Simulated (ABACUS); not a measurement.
# MoSe2 (P6_3/mmc) in ABACUS: settings compared, part 2 of 2

ABACUS 3.10.1. Earlier steps stand in the parts before.

### 5 Single point, PW91

Contents of run_abacus.py:

```python
"""ABACUS run from a structure file: ASE reads it, the script writes STRU, KPT and INPUT."""
import re
import subprocess
import spglib
from ase import Atoms
from ase.io import read
from ase.units import Bohr

atoms = read("MoSe2.cif")
cell, frac, numbers = spglib.standardize_cell((atoms.cell[:], atoms.get_scaled_positions(), atoms.numbers), to_primitive=True, symprec=1e-4)
atoms = Atoms(numbers=numbers, cell=cell, scaled_positions=frac, pbc=True)  # the primitive cell
atoms = atoms[(-atoms.numbers).argsort(kind="stable")]  # ABACUS lists atoms element by element
pseudo = {'Mo': 'Mo.upf', 'Se': 'Se.upf'}
orbital = {'Mo': 'Mo_confined-atom_7au_3s2p2d1f.orb', 'Se': 'Se_confined-atom_7au_2s2p2d.orb'}
magmoms = None
kmesh = [9, 9, 2]
params = {
    'suffix': 'MoSe2',
    'calculation': 'scf',
    'basis_type': 'lcao',
    'pseudo_dir': './',
    'orbital_dir': './',
    'symmetry': 1,
    'dft_functional': 'GGA_X_PW91+GGA_C_PW91',
    'ecutwfc': 100,
    'pseudo_rcut': 7,
    'nspin': 1,
    'nbands': 56,
    'ks_solver': 'genelpa',
    'smearing_method': 'fd',
    'smearing_sigma': 0.00367493,
    'scf_thr': 1e-07,
    'scf_nmax': 100,
    'mixing_type': 'broyden',
    'mixing_beta': 0.7,
    'cal_force': 1,
    'cal_stress': 1,
    'out_mul': 1,
}

symbols = atoms.get_chemical_symbols()
elements = list(dict.fromkeys(symbols))
lines = ["ATOMIC_SPECIES"] + [f"{e} {atoms.get_masses()[symbols.index(e)]:.4f} {pseudo[e]}" for e in elements]
if orbital:
    lines += ["", "NUMERICAL_ORBITAL"] + [orbital[e] for e in elements]
lines += ["", "LATTICE_CONSTANT", f"{1 / Bohr:.10f}", "", "LATTICE_VECTORS"]
lines += [" ".join(f"{x:.10f}" for x in v) for v in atoms.cell]
lines += ["", "ATOMIC_POSITIONS", "Direct"]
for e in elements:
    lines += ["", e, "0.0", str(symbols.count(e))]
    for i, p in enumerate(atoms.get_scaled_positions(wrap=False)):
        if symbols[i] == e:
            mag = "" if magmoms is None else " mag " + " ".join(str(x) for x in (magmoms[i] if isinstance(magmoms[i], list) else [magmoms[i]]))
            lines.append(" ".join(f"{x:.10f}" for x in p) + " 1 1 1" + mag)
open("STRU", "w").write("\n".join(lines) + "\n")
open("KPT", "w").write("K_POINTS\n0\nGamma\n%d %d %d 0 0 0\n" % tuple(kmesh))
open("INPUT", "w").write("INPUT_PARAMETERS\n" + "".join(f"{k:<20s}{v}\n" for k, v in params.items()))

done = subprocess.run(['mpirun', '-np', '4', 'abacus'])
if done.returncode:
    raise SystemExit(done.returncode)
log = open("OUT.MoSe2/running_scf.log").read()
print("final energy (eV):", re.findall(r"FINAL_ETOT_IS (\S+)", log))
```

Contents of MoSe2.cif:

```cif
data_MoSe2
_cell_length_a 3.28800000
_cell_length_b 3.28800000
_cell_length_c 12.90000000
_cell_angle_alpha 90.00000000
_cell_angle_beta 90.00000000
_cell_angle_gamma 120.00000000
_space_group_name_H-M_alt 'P6_3/mmc'
_space_group_name_Hall '-P 6c 2c'
_space_group_IT_number 194
loop_
_space_group_symop_operation_xyz
'x,y,z'
'-x,-y,-z'
'x-y,x,z+1/2'
'-x+y,-x,-z+1/2'
'-y,x-y,z'
'y,-x+y,-z'
'-x,-y,z+1/2'
'x,y,-z+1/2'
'-x+y,-x,z'
'x-y,x,-z'
'y,-x+y,z+1/2'
'-y,x-y,-z+1/2'
'-y,-x,-z+1/2'
'y,x,z+1/2'
'-x,-x+y,-z'
'x,x-y,z'
'-x+y,y,-z+1/2'
'x-y,-y,z+1/2'
'y,x,-z'
'-y,-x,z'
'x,x-y,-z+1/2'
'-x,-x+y,z+1/2'
'x-y,-y,-z'
'-x+y,y,z'
loop_
_atom_site_label
_atom_site_type_symbol
_atom_site_symmetry_multiplicity
_atom_site_Wyckoff_symbol
_atom_site_fract_x
_atom_site_fract_y
_atom_site_fract_z
_atom_site_occupancy
Mo1 Mo 2 c 0.6666666667 0.3333333333 0.7500000000 1
Se1 Se 4 f 0.6666666667 0.3333333333 0.3750000000 1
```

Potentials or basis: PseudoDojo NC SR 0.4.1 PBE standard, DZP LCAO (the cutoffs set its grid).

Launch:

```
$ OMP_NUM_THREADS=1 python run_abacus.py > log
```

running log:

```text
ABACUS v3.10.1

               Atomic-orbital Based Ab-initio Computation at UStc

 ------------------------------------------------------------------------------------

 READING GENERAL INFORMATION
                           global_out_dir = OUT.MoSe2/
                           global_in_card = INPUT
                               pseudo_dir = ./
                              orbital_dir = ./
                                    DSIZE = 4
                                    GSIZE = 1

 READING UNITCELL INFORMATION
                                    ntype = 2
                  lattice constant (Bohr) = 1.88973
              lattice constant (Angstrom) = 1

[... 752 lines left out ...]
 correction force for each atom along direction 1 is -1.09033e-14
 correction force for each atom along direction 2 is 3.16067e-15
 correction force for each atom along direction 3 is 3.66073e-14
------------------------------------------------------------------------------------------
 TOTAL-FORCE (eV/Angstrom)
------------------------------------------------------------------------------------------
                       Mo1         0.0000000000         0.0000000000         0.0000000000
                       Mo2         0.0000000000         0.0000000000         0.0000000000
                       Se1         0.0000000000         0.0000000000         1.4606450774
                       Se2         0.0000000000         0.0000000000        -1.4606450774
                       Se3         0.0000000000         0.0000000000         1.4606450774
                       Se4         0.0000000000         0.0000000000        -1.4606450774
------------------------------------------------------------------------------------------

----------------------------------------------------------------
 TOTAL-STRESS (KBAR)
----------------------------------------------------------------
        86.4878077971        -0.0000000000        -0.0000000000
         0.0000000000        86.4878077998         0.0000000000
        -0.0000000000        -0.0000000000       141.5411374632
----------------------------------------------------------------
 TOTAL-PRESSURE: 104.838918 KBAR

 --------------------------------------------
 !FINAL_ETOT_IS -17035.6452174867627036 eV
 --------------------------------------------
```

STRU:

```text
ATOMIC_SPECIES
Mo 95.9500 Mo.upf
Se 78.9710 Se.upf

NUMERICAL_ORBITAL
Mo_confined-atom_7au_3s2p2d1f.orb
Se_confined-atom_7au_2s2p2d.orb

LATTICE_CONSTANT
1.8897261258

LATTICE_VECTORS
3.2880000000 0.0000000000 0.0000000000
-1.6440000000 2.8474915276 0.0000000000
0.0000000000 0.0000000000 12.9000000000

ATOMIC_POSITIONS
Direct

Mo
0.0
2
0.6666666667 0.3333333333 0.7500000000 1 1 1
0.3333333333 0.6666666667 0.2500000000 1 1 1

Se
0.0
4
0.6666666667 0.3333333333 0.3750000000 1 1 1
0.3333333333 0.6666666667 0.6250000000 1 1 1
0.3333333333 0.6666666667 0.8750000000 1 1 1
0.6666666667 0.3333333333 0.1250000000 1 1 1
```

What came out:

```
Free energy            : -17035.6452 eV
Pressure               : 10.5 GPa
Largest force          : 1.461 eV/Å
Band gap on the k mesh : 0.85 eV, indirect (least direct gap 1.37 eV)
Mulliken charges       : Mo +0.36; Se -0.18 e
```

Forces on the atoms (eV/Å):
```
Mo   0.000  0.000  0.000
Mo   0.000  0.000  0.000
Se   0.000  0.000  1.461
Se   0.000  0.000 -1.461
Se   0.000  0.000  1.461
Se   0.000  0.000 -1.461
```

Stress tensor (GPa, compression positive):
```
 8.65  0.00  0.00
 0.00  8.65  0.00
 0.00  0.00 14.15
```

Caveat: the atomic orbitals were generated for these runs and aren't a published set; Mulliken charges move with the basis; the potentials were made for another functional, which shifts forces and pressure; an odd mesh through Γ misses points on the zone boundary, where band edges often lie; the cell's inner coordinates are idealised or old, which leaves forces on the atoms; this functional lacks dispersion, which binds the layers, so the pressure and a relaxed spacing across them are unreliable; the basis of atomic orbitals isn't converged, which shifts pressures, moduli and gaps. As with any semilocal functional, this PW91 gap is likely too small.

### 6 Single point, RPBE

Edit run_abacus.py of step 5 so:

```diff
@@ -23,3 +23,3 @@
     'symmetry': 1,
-    'dft_functional': 'GGA_X_PW91+GGA_C_PW91',
+    'dft_functional': 'GGA_X_RPBE+GGA_C_PBE',
     'ecutwfc': 100,
```

MoSe2.cif is that of step 5.

Potentials or basis: PseudoDojo NC SR 0.4.1 PBE standard, DZP LCAO (the cutoffs set its grid).

Launch:

```
$ OMP_NUM_THREADS=1 python run_abacus.py > log
```

running log:

```text
ABACUS v3.10.1

               Atomic-orbital Based Ab-initio Computation at UStc

 ------------------------------------------------------------------------------------

 READING GENERAL INFORMATION
                           global_out_dir = OUT.MoSe2/
                           global_in_card = INPUT
                               pseudo_dir = ./
                              orbital_dir = ./
                                    DSIZE = 4
                                    GSIZE = 1

 READING UNITCELL INFORMATION
                                    ntype = 2
                  lattice constant (Bohr) = 1.88973
              lattice constant (Angstrom) = 1

[... 752 lines left out ...]
 correction force for each atom along direction 1 is 2.90046e-15
 correction force for each atom along direction 2 is -4.87978e-15
 correction force for each atom along direction 3 is 7.03095e-14
------------------------------------------------------------------------------------------
 TOTAL-FORCE (eV/Angstrom)
------------------------------------------------------------------------------------------
                       Mo1         0.0000000000         0.0000000000         0.0000000000
                       Mo2         0.0000000000         0.0000000000         0.0000000000
                       Se1         0.0000000000         0.0000000000         1.5902455287
                       Se2         0.0000000000         0.0000000000        -1.5902455287
                       Se3         0.0000000000         0.0000000000         1.5902455287
                       Se4         0.0000000000         0.0000000000        -1.5902455287
------------------------------------------------------------------------------------------

----------------------------------------------------------------
 TOTAL-STRESS (KBAR)
----------------------------------------------------------------
       110.7251636440        -0.0000000000         0.0000000000
         0.0000000000       110.7251636473         0.0000000000
         0.0000000000        -0.0000000000       171.5906302129
----------------------------------------------------------------
 TOTAL-PRESSURE: 131.013653 KBAR

 --------------------------------------------
 !FINAL_ETOT_IS -17030.4979134072345914 eV
 --------------------------------------------
```

INPUT:

```text
INPUT_PARAMETERS
suffix              MoSe2
calculation         scf
basis_type          lcao
pseudo_dir          ./
orbital_dir         ./
symmetry            1
dft_functional      GGA_X_RPBE+GGA_C_PBE
ecutwfc             100
pseudo_rcut         7
nspin               1
nbands              56
ks_solver           genelpa
smearing_method     fd
smearing_sigma      0.00367493
scf_thr             1e-07
scf_nmax            100
mixing_type         broyden
mixing_beta         0.7
cal_force           1
cal_stress          1
out_mul             1
```

STRU:

```text
ATOMIC_SPECIES
Mo 95.9500 Mo.upf
Se 78.9710 Se.upf

NUMERICAL_ORBITAL
Mo_confined-atom_7au_3s2p2d1f.orb
Se_confined-atom_7au_2s2p2d.orb

LATTICE_CONSTANT
1.8897261258

LATTICE_VECTORS
3.2880000000 0.0000000000 0.0000000000
-1.6440000000 2.8474915276 0.0000000000
0.0000000000 0.0000000000 12.9000000000

ATOMIC_POSITIONS
Direct

Mo
0.0
2
0.6666666667 0.3333333333 0.7500000000 1 1 1
0.3333333333 0.6666666667 0.2500000000 1 1 1

Se
0.0
4
0.6666666667 0.3333333333 0.3750000000 1 1 1
0.3333333333 0.6666666667 0.6250000000 1 1 1
0.3333333333 0.6666666667 0.8750000000 1 1 1
0.6666666667 0.3333333333 0.1250000000 1 1 1
```

What came out:

| Item | Value |
| --- | --- |
| Free energy | -17030.4979 eV |
| Pressure | 13.1 GPa |
| Largest force | 1.590 eV/Å |
| Band gap on the k mesh | 0.86 eV, indirect (least direct gap 1.37 eV) |
| Mulliken charges | Mo +0.31; Se -0.15 e |

Forces in eV/Å, atoms in the order of the input:
```
Mo   0.000  0.000  0.000
Mo   0.000  0.000  0.000
Se   0.000  0.000  1.590
Se   0.000  0.000 -1.590
Se   0.000  0.000  1.590
Se   0.000  0.000 -1.590
```

Levels at points of the mesh, in eV from the valence-band top:
```tsv
k point	band 44	band 45	band 46	band 47	band 48	band 49
(0.00, 0.00, 0.00)	-1.08	-0.91	0.00	2.39	2.39	2.43
(0.00, 0.00, 0.50)	-1.89	-0.20	-0.20	2.40	2.40	2.40
```

Caveat: the atomic orbitals were generated for these runs and aren't a published set; Mulliken charges move with the basis; the potentials were made for another functional, which shifts forces and pressure; an odd mesh through Γ misses points on the zone boundary, where band edges often lie; the cell's inner coordinates are idealised or old, which leaves forces on the atoms; this functional lacks dispersion, which binds the layers, so the pressure and a relaxed spacing across them are unreliable; the basis of atomic orbitals isn't converged, which shifts pressures, moduli and gaps.

### 7 Overview

```csv
level,gap on the mesh (eV),pressure (GPa),largest force (eV/Å)
LDA,0.84,2.6,0.90
PBE,0.85,10.4,1.46
PBEsol,0.84,5.6,1.15
PW91,0.85,10.5,1.46
RPBE,0.86,13.1,1.59
```

Alike in all rows: task single point; potentials or basis PseudoDojo NC SR 0.4.1 PBE standard, DZP LCAO (the cutoffs set its grid); no spin polarisation; cell as given; k mesh 9 × 9 × 2; cutoff (eV) 1361; smearing fermi-dirac 0.05 eV.

Caveats: the atomic orbitals were generated for these runs and aren't a published set; an odd mesh through Γ misses points on the zone boundary, where band edges often lie; the cell's inner coordinates are idealised or old, which leaves forces on the atoms; the basis of atomic orbitals isn't converged, which shifts pressures, moduli and gaps; the potentials were made for another functional, which shifts forces and pressure (some runs); this functional lacks dispersion, which binds the layers, so the pressure and a relaxed spacing across them are unreliable (some runs).

Total energies depend on the potentials used, so only differences within one code and one set of settings carry meaning.
